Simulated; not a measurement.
# YSi₂Rh₂: computed DOS

```cif
data_structure
_symmetry_space_group_name_H-M 'I4/mmm'
_symmetry_Int_Tables_number 139
_cell_length_a 4.0310
_cell_length_b 4.0310
_cell_length_c 9.9200
_cell_angle_alpha 90.000
_cell_angle_beta 90.000
_cell_angle_gamma 90.000
_cell_volume 161.19
loop_
_atom_site_label
_atom_site_type_symbol
_atom_site_symmetry_multiplicity
_atom_site_Wyckoff_symbol
_atom_site_fract_x
_atom_site_fract_y
_atom_site_fract_z
_atom_site_occupancy
Y1 Y 2 a 0.00000 0.00000 0.00000 1
Si1 Si 4 e 0.00000 0.00000 0.37500 1
Rh1 Rh 4 d 0.00000 0.50000 0.25000 1
```

The runs use the primitive cell with vectors (-2.015, 2.015, 4.960), (2.015, -2.015, 4.960), (2.015, 2.015, -4.960) Å, to which the k mesh refers.

The cell is COD entry 1537998, as deposited and not checked against the literature; nothing was relaxed. Its inner coordinates are ideal values, not refined ones.

Spin polarisation is left out, and whether a magnetic state lies lower isn't shown here.

The calculation used DFT, PBE, all-electron LAPW, scalar-relativistic.

Sampling and basis: a Γ-centred 8×8×11 k mesh, Fermi–Dirac smearing of 0.05 eV, basis error target 1 meV/atom, no spin polarisation; this mesh doesn't keep the crystal's whole symmetry, which leaves small spurious terms.

Problem. Which of the resolved shells contributes most within 0.3 eV of the Fermi level?

Solution. Rh 4d, with 41 % of all states there; Y 4d follows with 28 %.

Problem. Where is the centre of the filled Rh 4d states between -14 eV and the top of the filled states?

Solution. -3.52 eV from the Fermi level.

Problem. Tabulate the density of states.

Solution. States per eV and cell, averaged over 0.6 eV, from -10.0 to 4.8 eV, with energies (bin centres) from the Fermi level; empty bins are left out. The partial columns, the largest 5 alone, are projections on Löwdin-orthogonalised atomic shells (those that the program's projection atoms carry: the occupied ones and, for some elements, an empty d or f shell; other empty shells have no column), summed over atoms of an element. Weights on diffuse s and p shells depend on that basis and aren't pure angular character.
```csv
E (eV),total,Rh 4d,Si 3p,Y 4d,Si 3s,Rh 5s
-9.8,1.47,0.12,0.08,0.06,0.83,0.23
-9.2,1.49,0.19,0.08,0.14,0.89,0.13
-8.6,0.81,0.14,0.11,0.06,0.34,0.13
-8.0,1.97,0.50,0.22,0.14,0.91,0.15
-7.4,0.36,0.10,0.04,0.01,0.19,0.01
-6.2,0.79,0.36,0.30,0.04,0.01,0.04
-5.6,3.25,1.41,1.19,0.14,0.04,0.26
-5.0,3.71,2.31,1.03,0.14,0.03,0.11
-4.4,4.93,3.25,1.18,0.26,0.03,0.10
-3.8,7.10,4.90,1.36,0.37,0.14,0.10
-3.2,4.99,3.56,0.86,0.30,0.05,0.08
-2.6,6.27,4.93,0.75,0.29,0.08,0.06
-2.0,4.42,3.49,0.53,0.16,0.07,0.04
-1.4,2.68,1.33,0.63,0.44,0.09,0.03
-0.8,1.95,0.72,0.49,0.50,0.06,0.05
-0.2,2.07,0.74,0.46,0.64,0.05,0.04
0.4,2.59,1.16,0.57,0.67,0.04,0.04
1.0,2.67,1.06,0.56,0.78,0.07,0.05
1.6,1.57,0.38,0.32,0.71,0.04,0.02
2.2,1.21,0.17,0.21,0.67,0.03,0.02
2.8,2.35,0.27,0.36,1.18,0.25,0.06
3.4,2.79,0.22,0.38,1.57,0.26,0.07
4.0,4.61,0.34,0.67,2.54,0.47,0.11
4.6,3.22,0.31,0.75,1.30,0.38,0.09
```

The run behind this (5 atoms in its input) took 2.7 min (wall time) on 2 threads (processor not recorded). The program was a development build.
